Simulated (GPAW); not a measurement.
The system is SrFeO3.

```
Sr Fe O
1.0
     3.82881    0.00000    0.00000
     0.00000    3.82881    0.00000
     0.00000    0.00000    3.82881
Sr Fe O
1 1 3
Direct
  0.00000 0.00000 0.00000
  0.50000 0.50000 0.50000
  0.50000 0.50000 0.00000
  0.50000 0.00000 0.50000
  0.00000 0.50000 0.50000
```

The cell is a database's computed one.

Base run:

| Quantity | Value |
| --- | --- |
| Program | GPAW 26.7.0 |
| Functional | PBEsol |
| Potentials or basis | PAW data sets generated in the run's folder for this functional |
| Cutoff | 800 eV |
| Basis | pw |
| k mesh | 6 × 6 × 6 |
| Occupations | fermi-dirac, width 0.05 eV |
| Spin | collinear spin, ferromagnetic start |
| Starting moments | [0.0, 3.0, 0.0, 0.0, 0.0] μB |
| Hubbard terms | Fe d U = 3 eV |

Its results: pressure 2.5 GPa; net moment 4.07 μB per cell; site moments Sr +0.01; Fe +3.60; O +0.08 μB.

Q: The run is repeated on the same cell with these changes: hubbard terms from Fe d U = 3 eV to Fe d U = 4 eV. What comes out?

A: Pressure 3.7 GPa; net moment 4.08 μB per cell; site moments Sr +0.01; Fe +3.73; O +0.06 μB.

Caveats: a cell with one magnetic atom can't hold antiferromagnetic order, which such compounds often take.

Cost: two timed runs behind this (PBEsol+U band structure; inputs of 5 atoms) took 91 s of wall time each, on one thread of AMD EPYC 9R45 (Zen 5). The hosts were shared with other jobs.
